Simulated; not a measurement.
These are results of DFT PBE, scalar-relativistic, plane waves, PAW, not measurements. Settings: cutoff 420 eV, Γ-centred meshes spaced at most about 0.3 Å⁻¹, and about 0.25 Å⁻¹ or finer for metals (2π included), Gaussian smearing. Spin is collinear in cells that carry moments; the others ran without spin or lost their moments.

These are static total energies at zero pressure.

Two forms of VCrO4 were relaxed alike.

A. (no moments)

```
V Cr O
1.0
     3.23012   -3.24195    0.00000
     3.23012    3.24195    0.00000
     0.00000    0.00000    2.74138
V Cr O
1 1 4
Direct
  0.00000 0.00000 0.00000
  0.50000 0.50000 0.50000
  0.20419 0.20419 0.50000
  0.79582 0.79582 0.50000
  0.70222 0.29778 0.00000
  0.29778 0.70222 0.00000
```

B. (parallel moments up to 1.9 μB)

```
V Cr O
1.0
     3.17708   -3.21316    0.00000
     3.17708    3.21316    0.00000
     0.00000    0.00000    2.87777
V Cr O
1 1 4
Direct
  0.00000 0.00000 0.00000
  0.50000 0.50000 0.50000
  0.19725 0.80275 0.50000
  0.80275 0.19725 0.50000
  0.30061 0.30061 0.00000
  0.69939 0.69939 0.00000
```

Problem. Which magnetic state is lower, and by how much?

Solution. B is lower, by 111 meV/atom. The two are one arrangement of atoms in two magnetic states, so this is the energy between those states, with the strain that each brings. A has V and Cr ordered on rutile sites, space group Cmmm (No. 65), 9.6 Å³/atom and no gap on its mesh; B has V and Cr ordered on rutile sites, space group Cmmm (No. 65), 9.8 Å³/atom and no gap. In A, V has 6 O at 1.90–1.93 Å and 2 V at 2.74 Å; around Cr lie 6 O at 1.90–1.91 Å; O on a site of symmetry 2mm has 2 V at 1.90 Å and 1 Cr at 1.91 Å; 1 more site not described. In B, V has 6 O at 1.91–1.92 Å; Cr is surrounded by 6 O at 1.92–1.95 Å; O on a site of symmetry m2m has 2 V at 1.92 Å and 1 Cr at 1.95 Å; 1 more site not described. Both come from invented guesses. The lowest form computed isn't among them: it has space group Cmcm (No. 63), 11.8 Å³/atom, is reached from a cell as deposited in COD and lies 65 meV/atom below the best shown.

In such compounds of Cr and V a zero gap at this level may well be an artefact, since no Hubbard U is applied. In Cmmm at 9.6 Å³/atom an odd number of electrons in the primitive cell allows no gap without spin; a larger cell or a magnetic state could open one. Another magnetic order may lie lower. Cells relaxed within their symmetry can be saddle points.
